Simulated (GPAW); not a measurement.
# InTe (Fm-3m) in GPAW: settings compared, part 2 of 2

GPAW 26.7.0. The steps go on from the part before.

## Step 4: Relaxation of cell and atoms, LDA

run.py

```python
from ase.filters import FrechetCellFilter
from ase.io import read, write
from ase.optimize import LBFGS
from gpaw import GPAW, PW

atoms = read('POSCAR')

calc = GPAW(mode=PW(600),
            xc='LDA',
            kpts={'size': (8, 8, 8), 'gamma': True},
            occupations={'name': 'fermi-dirac', 'width': 0.05},
            nbands=18,
            convergence={'density': 1e-05, 'forces': 0.0001},
            maxiter=150,
            txt='gpaw.txt')
atoms.calc = calc
opt = LBFGS(FrechetCellFilter(atoms), trajectory='relax.traj', logfile='-')
done = opt.run(fmax=0.05, steps=40)
calc.write('gs.gpw')
write('result.traj', atoms)
print('Converged:', done)
print('Cell:', atoms.cell.cellpar().round(4))
print('Volume:', round(atoms.get_volume(), 4))
print(atoms.get_scaled_positions().round(5))
```

POSCAR

```
InTe
1.0
    0.0000000000      3.0800000000      3.0800000000
    3.0800000000      0.0000000000      3.0800000000
    3.0800000000      3.0800000000      0.0000000000
Te In
1 1
Direct
    0.5000000000      0.5000000000      0.5000000000
    0.0000000000      0.0000000000      0.0000000000
```

Potentials or basis: the program's PAW data sets (release 1.2.1) made for this functional, pw.

Command:

```console
> OMP_NUM_THREADS=1 python run.py
```

gpaw.txt:

```text
__  _  _
 | _ |_)|_||  |
 |__||  | ||/\| - 26.7.0

Input parameters:
  mode=PW(ecut=600.0),
  convergence={'density': 1e-05, 'forces': 0.0001},
  kpts=MonkhorstPack(size=(8, 8, 8), gamma=True),
  maxiter=150,
  nbands=18,
  occupations=Occupations(name='fermi-dirac', width=0.05),
  xc=XC(name='LDA')

Diagonalizing LCAO Hamiltonian
Converting LCAO to pw mode

                Te

       In

Atoms  # Å, Bohr magnetons
|   | symbol |        x |        y |        z |    initial magnetic moments |
|---|--------|----------|----------|----------|-----------------------------|
| 0 |     Te | 3.080000 | 3.080000 | 3.080000 | ( 0.0000,  0.0000,  0.0000) |
| 1 |     In | 0.000000 | 0.000000 | 0.000000 | ( 0.0000,  0.0000,  0.0000) |

Unit cell  # Å
| periodic |        x |        y |        z |  lengths |    angles |
|----------|----------|----------|----------|----------|-----------|
|      yes | 0.000000 | 3.080000 | 3.080000 | 4.355778 | 60.000000 |
|      yes | 3.080000 | 0.000000 | 3.080000 | 4.355778 | 60.000000 |
|      yes | 3.080000 | 3.080000 | 0.000000 | 4.355778 | 60.000000 |

Number of symmetries: 48
Symmetry operations  # r_c * U_cc + t_c -> r_c
|    | kind |            matrix            |
|----|------|------------------------------|
|  0 |  σ   |  1, 0, 0,  1, 0,-1,  1,-1, 0 |
|  1 |  C2  |  1, 0, 0,  1,-1, 0,  1, 0,-1 |
|  2 |  E   |  1, 0, 0,  0, 1, 0,  0, 0, 1 |
|  3 |  σ   |  1, 0, 0,  0, 0, 1,  0, 1, 0 |
|  4 |  C4  |  1, 0,-1,  1, 0, 0,  1,-1, 0 |
|  5 |  S6  |  1, 0,-1,  1,-1, 0,  1, 0, 0 |
|  6 |  σ   |  1, 0,-1,  0, 1,-1,  0, 0,-1 |
|  7 |  C3  |  1, 0,-1,  0, 0,-1,  0, 1,-1 |
|  8 |  S6  |  1,-1, 0,  1, 0, 0,  1, 0,-1 |
|  9 |  C4  |  1,-1, 0,  1, 0,-1,  1, 0, 0 |
| 10 |  C3  |  1,-1, 0,  0,-1, 1,  0,-1, 0 |
| 11 |  σ   |  1,-1, 0,  0,-1, 0,  0,-1, 1 |
| 12 |  σ   |  0, 1, 0,  1, 0, 0,  0, 0, 1 |
| 13 |  C4  |  0, 1, 0,  0, 1,-1, -1, 1, 0 |
| 14 |  C3  |  0, 1, 0,  0, 0, 1,  1, 0, 0 |
| 15 |  S6  |  0, 1, 0, -1, 1, 0,  0, 1,-1 |
| 16 |  C2  |  0, 1,-1,  1, 0,-1,  0, 0,-1 |
| 17 |  σ   |  0, 1,-1,  0, 1, 0, -1, 1, 0 |
| 18 |  S4  |  0, 1,-1,  0, 0,-1,  1, 0,-1 |
| 19 |  C4  |  0, 1,-1, -1, 1, 0,  0, 1, 0 |
| 20 |  C3  |  0, 0, 1,  1, 0, 0,  0, 1, 0 |
| 21 |  σ   |  0, 0, 1,  0, 1, 0,  1, 0, 0 |
[... 195 lines left out ...]
|          0 |        -8.183 |     2.000 |
|        ... |               |           |
|          2 |        -8.153 |     2.000 |
|          3 |        -8.153 |     2.000 |
|          4 |        -8.153 |     2.000 |
|          5 |        -6.319 |     2.000 |
|          6 |         3.944 |     2.000 |
|          7 |         4.714 |     2.000 |
[... 8 lines left out ...]
|         16 |        13.518 |     0.000 |
|         17 |        14.561 |     0.000 |

No gap
No difference between direct/indirect transitions

Stress tensor  # eV/Ang^3
|        x |        y |        z |
|----------|----------|----------|
| 0.010495 | 0.000000 | 0.000000 |
| 0.000000 | 0.010495 | 0.000000 |
| 0.000000 | 0.000000 | 0.010495 |

Forces  # eV/Ang
|       x |        y |        z |
|---------|----------|----------|
| 0.00000 | -0.00000 |  0.00000 |  # Te   0
| 0.00000 |  0.00000 | -0.00000 |  # In   1

Interpolating wave functions to new cell

                Te

       In

Atoms  # Å, Bohr magnetons
|   | symbol |        x |        y |         z |    initial magnetic moments |
|---|--------|----------|----------|-----------|-----------------------------|
| 0 |     Te | 3.073261 | 3.073261 |  3.073261 | ( 0.0000,  0.0000,  0.0000) |
| 1 |     In | 0.000000 | 0.000000 | -0.000000 | ( 0.0000,  0.0000,  0.0000) |

Unit cell  # Å
| periodic |         x |         y |         z |  lengths |    angles |
|----------|-----------|-----------|-----------|----------|-----------|
|      yes | -0.000000 |  3.073261 |  3.073261 | 4.346248 | 60.000000 |
|      yes |  3.073261 | -0.000000 |  3.073261 | 4.346248 | 60.000000 |
|      yes |  3.073261 |  3.073261 | -0.000000 | 4.346248 | 60.000000 |

Number of symmetries: 48
Symmetry operations  # r_c * U_cc + t_c -> r_c
|    | kind |            matrix            |
|----|------|------------------------------|
|  0 |  σ   |  1, 0, 0,  1, 0,-1,  1,-1, 0 |
|  1 |  C2  |  1, 0, 0,  1,-1, 0,  1, 0,-1 |
|  2 |  E   |  1, 0, 0,  0, 1, 0,  0, 0, 1 |
|  3 |  σ   |  1, 0, 0,  0, 0, 1,  0, 1, 0 |
|  4 |  C4  |  1, 0,-1,  1, 0, 0,  1,-1, 0 |
|  5 |  S6  |  1, 0,-1,  1,-1, 0,  1, 0, 0 |
|  6 |  σ   |  1, 0,-1,  0, 1,-1,  0, 0,-1 |
|  7 |  C3  |  1, 0,-1,  0, 0,-1,  0, 1,-1 |
|  8 |  S6  |  1,-1, 0,  1, 0, 0,  1, 0,-1 |
|  9 |  C4  |  1,-1, 0,  1, 0,-1,  1, 0, 0 |
| 10 |  C3  |  1,-1, 0,  0,-1, 1,  0,-1, 0 |
| 11 |  σ   |  1,-1, 0,  0,-1, 0,  0,-1, 1 |
| 12 |  σ   |  0, 1, 0,  1, 0, 0,  0, 0, 1 |
| 13 |  C4  |  0, 1, 0,  0, 1,-1, -1, 1, 0 |
| 14 |  C3  |  0, 1, 0,  0, 0, 1,  1, 0, 0 |
| 15 |  S6  |  0, 1, 0, -1, 1, 0,  0, 1,-1 |
| 16 |  C2  |  0, 1,-1,  1, 0,-1,  0, 0,-1 |
| 17 |  σ   |  0, 1,-1,  0, 1, 0, -1, 1, 0 |
| 18 |  S4  |  0, 1,-1,  0, 0,-1,  1, 0,-1 |
| 19 |  C4  |  0, 1,-1, -1, 1, 0,  0, 1, 0 |
| 20 |  C3  |  0, 0, 1,  1, 0, 0,  0, 1, 0 |
| 21 |  σ   |  0, 0, 1,  0, 1, 0,  1, 0, 0 |
[... 193 lines left out ...]
|          0 |        -8.112 |     2.000 |
|        ... |               |           |
|          2 |        -8.083 |     2.000 |
|          3 |        -8.083 |     2.000 |
|          4 |        -8.083 |     2.000 |
|          5 |        -6.284 |     2.000 |
|          6 |         4.053 |     2.000 |
|          7 |         4.781 |     2.000 |
[... 8 lines left out ...]
|         16 |        13.584 |     0.000 |
|         17 |        14.655 |     0.000 |

No gap
No difference between direct/indirect transitions

Stress tensor  # eV/Ang^3
|        x |         y |         z |
|----------|-----------|-----------|
| 0.008642 |  0.000000 |  0.000000 |
| 0.000000 |  0.008642 | -0.000000 |
| 0.000000 | -0.000000 |  0.008642 |

Forces  # eV/Ang
|       x |        y |        z |
|---------|----------|----------|
| 0.00000 | -0.00000 | -0.00000 |  # Te   0
| 0.00000 |  0.00000 |  0.00000 |  # In   1

Interpolating wave functions to new cell

                Te

       In

Atoms  # Å, Bohr magnetons
|   | symbol |        x |        y |         z |    initial magnetic moments |
|---|--------|----------|----------|-----------|-----------------------------|
| 0 |     Te | 3.043145 | 3.043145 |  3.043145 | ( 0.0000,  0.0000,  0.0000) |
| 1 |     In | 0.000000 | 0.000000 | -0.000000 | ( 0.0000,  0.0000,  0.0000) |

Unit cell  # Å
| periodic |         x |        y |        z |  lengths |    angles |
|----------|-----------|----------|----------|----------|-----------|
|      yes | -0.000000 | 3.043145 | 3.043145 | 4.303657 | 60.000000 |
|      yes |  3.043145 | 0.000000 | 3.043145 | 4.303657 | 60.000000 |
|      yes |  3.043145 | 3.043145 | 0.000000 | 4.303657 | 60.000000 |

Number of symmetries: 48
Symmetry operations  # r_c * U_cc + t_c -> r_c
|    | kind |            matrix            |
|----|------|------------------------------|
|  0 |  σ   |  1, 0, 0,  1, 0,-1,  1,-1, 0 |
|  1 |  C2  |  1, 0, 0,  1,-1, 0,  1, 0,-1 |
|  2 |  E   |  1, 0, 0,  0, 1, 0,  0, 0, 1 |
|  3 |  σ   |  1, 0, 0,  0, 0, 1,  0, 1, 0 |
|  4 |  C4  |  1, 0,-1,  1, 0, 0,  1,-1, 0 |
|  5 |  S6  |  1, 0,-1,  1,-1, 0,  1, 0, 0 |
|  6 |  σ   |  1, 0,-1,  0, 1,-1,  0, 0,-1 |
|  7 |  C3  |  1, 0,-1,  0, 0,-1,  0, 1,-1 |
|  8 |  S6  |  1,-1, 0,  1, 0, 0,  1, 0,-1 |
|  9 |  C4  |  1,-1, 0,  1, 0,-1,  1, 0, 0 |
| 10 |  C3  |  1,-1, 0,  0,-1, 1,  0,-1, 0 |
| 11 |  σ   |  1,-1, 0,  0,-1, 0,  0,-1, 1 |
| 12 |  σ   |  0, 1, 0,  1, 0, 0,  0, 0, 1 |
| 13 |  C4  |  0, 1, 0,  0, 1,-1, -1, 1, 0 |
| 14 |  C3  |  0, 1, 0,  0, 0, 1,  1, 0, 0 |
| 15 |  S6  |  0, 1, 0, -1, 1, 0,  0, 1,-1 |
| 16 |  C2  |  0, 1,-1,  1, 0,-1,  0, 0,-1 |
| 17 |  σ   |  0, 1,-1,  0, 1, 0, -1, 1, 0 |
| 18 |  S4  |  0, 1,-1,  0, 0,-1,  1, 0,-1 |
| 19 |  C4  |  0, 1,-1, -1, 1, 0,  0, 1, 0 |
| 20 |  C3  |  0, 0, 1,  1, 0, 0,  0, 1, 0 |
| 21 |  σ   |  0, 0, 1,  0, 1, 0,  1, 0, 0 |
[... 194 lines left out ...]
|          0 |        -7.792 |     2.000 |
|        ... |               |           |
|          2 |        -7.760 |     2.000 |
|          3 |        -7.760 |     2.000 |
|          4 |        -7.760 |     2.000 |
|          5 |        -6.125 |     2.000 |
|          6 |         4.555 |     2.000 |
|          7 |         5.092 |     2.000 |
[... 8 lines left out ...]
|         16 |        13.884 |     0.000 |
|         17 |        15.089 |     0.000 |

No gap
No difference between direct/indirect transitions

Stress tensor  # eV/Ang^3
|         x |         y |         z |
|-----------|-----------|-----------|
| -0.000520 |  0.000000 | -0.000000 |
|  0.000000 | -0.000520 | -0.000000 |
| -0.000000 | -0.000000 | -0.000520 |

Forces  # eV/Ang
|        x |        y |       z |
|----------|----------|---------|
| -0.00000 |  0.00000 | 0.00000 |  # Te   0
| -0.00000 | -0.00000 | 0.00000 |  # In   1

# Writing to gs.gpw (mode='')
```

Results:

```
Free energy                            : -7.9105 eV
Relaxed volume                         : 28.18 Å³/atom
Relaxed cell                           : a = 4.304 Å, b = 4.304 Å, c = 4.304 Å, α = 60.00°, β = 60.00°, γ = 60.00°
Space group after relaxing (to 0.05 Å) : Fm-3m (No. 225)
Energy gained by relaxing              : 5.2 meV/atom
Ionic steps                            : 3
Pressure after relaxing                : 0.1 GPa
Band gap on the k mesh                 : none (metal or under the smearing width)
```

Step by step:
```csv
step,energy change (eV),largest force (eV/Å),pressure (GPa),volume (Å³)
1,0.0000,0.0000,-1.68,58.44
2,-0.0036,0.0000,-1.38,58.05
3,-0.0105,0.0000,0.08,56.36
```

Final structure:
```
CELL_PARAMETERS angstrom
0.00000 3.04315 3.04315
3.04315 0.00000 3.04315
3.04315 3.04315 0.00000
ATOMIC_POSITIONS crystal
Te 0.50000 0.50000 0.50000
In 0.00000 0.00000 0.00000
```

Levels at points of the mesh, in eV from the Fermi level:
```
           k point  band 5  band 6  band 7  band 8  band 9  band 10  band 11  band 12  band 13  band 14
(0.00, 0.00, 0.00)  -14.63  -12.99   -2.31   -1.77   -1.77    -1.77     5.23     5.23     5.23     5.54
(0.50, 0.50, 0.00)  -14.58  -11.01   -5.58   -4.25   -3.51    -3.51     2.62     6.92     6.92     8.17
(0.50, 0.50, 0.50)  -14.59  -11.73   -7.34   -1.46   -1.46     0.95     1.78     1.78     2.11     8.70
```

Caveat: the real-space grid changes only in steps as the cell moves.

## Step 5: Relaxation of cell and atoms, PBEsol

Edit run.py of step 4 so:

```diff
@@ -2,4 +2,6 @@
 from ase.io import read, write
-from ase.optimize import LBFGS
-from gpaw import GPAW, PW
+from ase.optimize import BFGS
+from gpaw import GPAW, PW, setup_paths
+
+setup_paths.insert(0, '.')
 
@@ -8,3 +10,3 @@
 calc = GPAW(mode=PW(600),
-            xc='LDA',
+            xc='PBEsol',
             kpts={'size': (8, 8, 8), 'gamma': True},
@@ -16,4 +18,4 @@
 atoms.calc = calc
-opt = LBFGS(FrechetCellFilter(atoms), trajectory='relax.traj', logfile='-')
-done = opt.run(fmax=0.05, steps=40)
+opt = BFGS(FrechetCellFilter(atoms), trajectory='relax.traj', logfile='-')
+done = opt.run(fmax=0.05, steps=60)
 calc.write('gs.gpw')
```

POSCAR is that of step 4.

Potentials or basis: PAW data sets generated in the run's folder for this functional, pw.

Command:

```console
> gpaw-setup -f PBEsol In Te
> OMP_NUM_THREADS=1 python run.py
```

Results (log left out):

```
Free energy             : -7.3598 eV
Pressure after relaxing : -0.2 GPa
Band gap on the k mesh  : none (metal or under the smearing width)
```

Final structure:
```
Te In
1.0
     0.00000    3.08000    3.08000
     3.08000    0.00000    3.08000
     3.08000    3.08000    0.00000
Te In
1 1
Cartesian
  3.0800 3.0800 3.0800
  0.0000 0.0000 0.0000
```

Levels at points of the mesh, in eV from the Fermi level:
```csv
k point,band 7,band 8,band 9,band 10,band 11,band 12
"(0.00, 0.00, 0.00)",-2.35,-1.72,-1.72,-1.72,5.18,5.18
"(0.50, 0.50, 0.00)",-5.38,-4.12,-3.38,-3.38,2.62,6.78
"(0.50, 0.50, 0.50)",-7.10,-1.45,-1.45,0.96,1.83,1.83
```

Caveat: the relaxation stopped at its first step, so nothing moved; the real-space grid changes only in steps as the cell moves.

## Step 6: Summary

| task | level | potentials or basis | cell | smearing | optimizer | fmax | max steps | convergence | gap on the mesh (eV) | pressure (GPa) | relaxed volume (Å³/atom) |
| --- | --- | --- | --- | --- | --- | --- | --- | --- | --- | --- | --- |
| single point | PBE | GPAW PAW data sets (gpaw-data 1.2.1), pw | as given | gaussian 0.011 eV | - | - | - | - | none | 2.7 | - |
| relaxation of cell and atoms | PBE | GPAW PAW data sets (gpaw-data 1.2.1), pw | relaxed | fermi-dirac 0.05 eV | LBFGS | 0.02 eV/Å | 100 | density=1e-05 forces=0.0001 | none | 0.0 | 30.93 |
| relaxation of cell and atoms | LDA | the program's PAW data sets (release 1.2.1) made for this functional, pw | relaxed | fermi-dirac 0.05 eV | LBFGS | 0.05 eV/Å | 40 | density=1e-05 forces=0.0001 | none | 0.1 | 28.18 |
| relaxation of cell and atoms | PBEsol | PAW data sets generated in the run's folder for this functional, pw | relaxed | fermi-dirac 0.05 eV | BFGS | 0.05 eV/Å | 60 | density=1e-05 forces=0.0001 | none | -0.2 | - |

Alike in all rows: no spin polarisation; k mesh 8 × 8 × 8; cutoff (eV) 600.

Caveats: the real-space grid changes only in steps as the cell moves (some runs); the relaxation stopped at its first step, so nothing moved (some runs).

Total energies depend on the potentials used, so only differences within one code and one set of settings carry meaning.
